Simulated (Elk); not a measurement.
Write the native input for Elk 11.2.3 (patched build) that does the following.

```yaml
Task: single point
Functional: PBEsol
Potentials_or_basis: APW+lo converged
rgkmax: 10
k_mesh: 11 × 11 × 11
Occupations: fermi-dirac, width 0.05 eV
Spin: no spin polarisation
tasks: "[0, 33, 43, 53]"
Muffin-tin_radii: Ta 2.53 bohr
gmaxvr: 20
lmaxapw: 10
lmaxo: 8
nrmtscf: 1.5
nxlo: 2
lorbcnd: yes
nempty: 8
epspot: 1e-06
epsengy: 1e-05
maxscl: 120
tforce: yes
tshift: no
```

Ta:

```
CELL_PARAMETERS angstrom
-1.65128 1.65128 1.65128
1.65128 -1.65128 1.65128
1.65128 1.65128 -1.65128
ATOMIC_POSITIONS crystal
Ta 0.00000 0.00000 0.00000
```

These files were run (other wordings do the same):

elk.in

```
tasks
  0
  33
  43
  53

xctype
  22

rgkmax
  10.0

gmaxvr
  20.0

lmaxapw
  10

lmaxo
  8

nrmtscf
  1.5

nxlo
  2

lorbcnd
  .true.

nempty
  8

epspot
  1e-06

epsengy
  1e-05

maxscl
  120

stype
  3

swidth
  0.001837466

tforce
  .true.

plot3d
  0 0 0
  1 0 0
  0 1 0
  0 0 1
  15 15 15

tshift
  .false.

sppath
  './'

avec
  -3.12046695507 3.12046695507 3.12046695507
  3.12046695507 -3.12046695507 3.12046695507
  3.12046695507 3.12046695507 -3.12046695507

atoms
  1
  'Ta.in'
  1
  0.0000000000 0.0000000000 0.0000000000   0.000 0.000 0.000

ngridk
  11 11 11
```

Ta.in

```
 'Ta'                                       : spsymb
 'tantalum'                                 : spname
  -73.0000                                  : spzn
   329847.8435                              : spmass
  0.234082E-06    2.5300    44.8877    700    : rminsp, rmt, rmaxsp, nrmt
  21                                        : nstsp
   1   0   1   2.00000  T                   : nsp, lsp, ksp, occsp, spcore
   2   0   1   2.00000  T
   2   1   1   2.00000  T
   2   1   2   4.00000  T
   3   0   1   2.00000  T
   3   1   1   2.00000  T
   3   1   2   4.00000  T
   3   2   2   4.00000  T
   3   2   3   6.00000  T
   4   0   1   2.00000  T
   4   1   1   2.00000  T
   4   1   2   4.00000  T
   4   2   2   4.00000  T
   4   2   3   6.00000  T
   4   3   3   6.00000  F
   4   3   4   8.00000  F
   5   0   1   2.00000  F
   5   1   1   2.00000  F
   5   1   2   4.00000  F
   5   2   2   3.00000  F
   6   0   1   2.00000  F
   1                                        : apword
    0.1500   0  F                           : apwe0, apwdm, apwve
   0                                        : nlx
   7                                        : nlorb
   0   2                                    : lorbl, lorbord
    0.1500   0  F                           : lorbe0, lorbdm, lorbve
    0.1500   1  F
   1   2                                    : lorbl, lorbord
    0.1500   0  F                           : lorbe0, lorbdm, lorbve
    0.1500   1  F
   2   2                                    : lorbl, lorbord
    0.1500   0  F                           : lorbe0, lorbdm, lorbve
    0.1500   1  F
   3   2                                    : lorbl, lorbord
    0.1500   0  F                           : lorbe0, lorbdm, lorbve
    0.1500   1  F
   3   2                                    : lorbl, lorbord
    0.1500   0  F                           : lorbe0, lorbdm, lorbve
   -0.8655   0  T
   0   2                                    : lorbl, lorbord
    0.1500   0  F                           : lorbe0, lorbdm, lorbve
   -2.6690   0  T
   1   2                                    : lorbl, lorbord
    0.1500   0  F                           : lorbe0, lorbdm, lorbve
   -1.3498   0  T
```

Potentials or basis: APW+lo converged.

The run is started by

```console
$ OMP_NUM_THREADS=2 elk
```

It gave:

| Property | Result |
| --- | --- |
| Band gap on the k mesh | none (metal or under the smearing width) |
| Density of states at the Fermi level | 0.85 states/eV per cell |

Wall time 22 s on 2 threads of Arm Neoverse V2, on a shared host, peak memory 0.09 GiB.
